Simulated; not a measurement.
**Calculated gradients around a point defect for ZnS with oxygen replacing S**

Defect: oxygen replacing S, neutral cell, 32 atoms; a supercell of ZnS (space group P6_3mc) built from an entry of the Crystallography Open Database (COD), with all atoms left at the host's positions.

```cif
data_Zn16S15O
_symmetry_space_group_name_H-M 'P3m1'
_symmetry_Int_Tables_number 156
_cell_length_a 7.6454
_cell_length_b 7.6454
_cell_length_c 12.5200
_cell_angle_alpha 90.000
_cell_angle_beta 90.000
_cell_angle_gamma 120.000
loop_
_atom_site_label
_atom_site_type_symbol
_atom_site_symmetry_multiplicity
_atom_site_Wyckoff_symbol
_atom_site_fract_x
_atom_site_fract_y
_atom_site_fract_z
Zn1 Zn 3 d 0.8333 0.6667 0.0000
Zn3 Zn 1 b 0.3333 0.6667 0.0000
Zn5 Zn 3 d 0.8333 0.6667 0.5000
Zn7 Zn 1 b 0.3333 0.6667 0.5000
Zn9 Zn 1 a 0.0000 0.0000 0.2500
Zn10 Zn 3 d 0.0000 0.5000 0.2500
Zn13 Zn 3 d 0.1667 0.8333 0.7500
Zn16 Zn 1 c 0.6667 0.3333 0.7500
S17 S 3 d 0.8333 0.6667 0.1875
S19 S 1 b 0.3333 0.6667 0.1875
S21 S 3 d 0.8333 0.6667 0.6875
S23 S 1 b 0.3333 0.6667 0.6875
O O 1 a 0.0000 0.0000 0.4375
S26 S 3 d 0.0000 0.5000 0.4375
S29 S 3 d 0.1667 0.8333 0.9375
S32 S 1 c 0.6667 0.3333 0.9375
```

One atom of each set is listed.

Method: Kohn–Sham DFT, PBE, plane waves and PAW, scalar-relativistic, 420 eV cutoff, Γ-centred 3×3×2 k-points, Fermi–Dirac smearing 0.01 eV.

Conventions: |V_zz| ≥ |V_yy| ≥ |V_xx|, η = (V_xx − V_yy)/V_zz, C_Q = eQV_zz/h.

Moments used: Q(17O) = -25.58 mb; Q(67Zn) = 122.0 mb; Q(33S) = -69.40 mb.

The last gradient column comes from a run on the pure host: its own cell of 8 atoms at the same lattice, PBE, 10×10×3 k-points, atoms as given. Small differences can come from the two k-meshes.

Q: What gradients do the nuclei at and around the defect feel?

A: The run is not spin-polarised.

```csv
site,atoms alike,distance (Å),to the next image (Å),V_zz (10²¹ V/m²),η,C_Q (MHz),V_zz (η) in the pure host
O,1,0.00,7.65,<0.005,–,≈0,S 0.18 (0.00)
Zn5,3,2.34,5.89,3.15,0.06,9.31,0.18 (0.00)
Zn9,1,2.35,8.00,3.31,0.00,9.75,0.007 (0.00)
S26,3,3.82,3.82,0.76,0.52,-1.28,0.18 (0.00)
S17,3,3.83,6.63,0.59,0.10,-0.995,0.098 (0.00)
S21,3,3.83,6.63,0.52,0.05,-0.864,0.098 (0.00)
Zn7,1,4.48,4.48,0.22,0.00,0.653,0.18 (0.00)
Zn10,3,4.49,4.49,-0.020,0.28,-0.058,0.007 (0.00)
Zn13,3,4.49,7.03,0.051,0.19,0.150,0.007 (0.00)
Zn3,1,7.03,7.03,0.15,0.00,0.449,0.18 (0.00)
S32,1,7.66,7.66,0.38,0.00,-0.643,0.18 (0.00)
```

The nearest sites are listed, then the nearest (where missing) and the farthest of each element: 11 of 16 sites, with |V_zz| up to 0.23 on the others.

Against the pure host, among the host's own atoms, the gradient tensor moves most on Zn9 at 2.35 Å, by 3.30 along its most changed direction (V_zz from 0.007 to 3.31); on S32, the farthest listed (7.66 Å), it moves by 0.21. On Zn5 and S26 the largest value lies along another axis than in the host, so the two V_zz can't be compared directly.

The impurity has 4 Zn at 2.34–2.35 Å.

The defect repeats with the cell of 32 atoms, so it feels its images. S26, Zn7, Zn10, Zn3 and S32 lie about as near to a second image as to the first, so V_zz and η there (zeros too) aren't those beside a lone defect. The neighbours have not yet relaxed around the defect (largest force 1.3 eV/Å), and relaxing can change the values around it severalfold.

Of two timed runs behind this (inputs of 8 to 32 atoms), the shorter took 47 s of wall time and the longer 51 s, on one thread of Arm Neoverse N1 or Intel Xeon 6975P-C (Granite Rapids). Launch command: `dft run input.yaml --threads 1 --pin off --max-ram 3072MiB --backend cpu --events-out ev --progress --plain --runs-dir out`. The machines were shared, so the times are rough. The program was a development build.
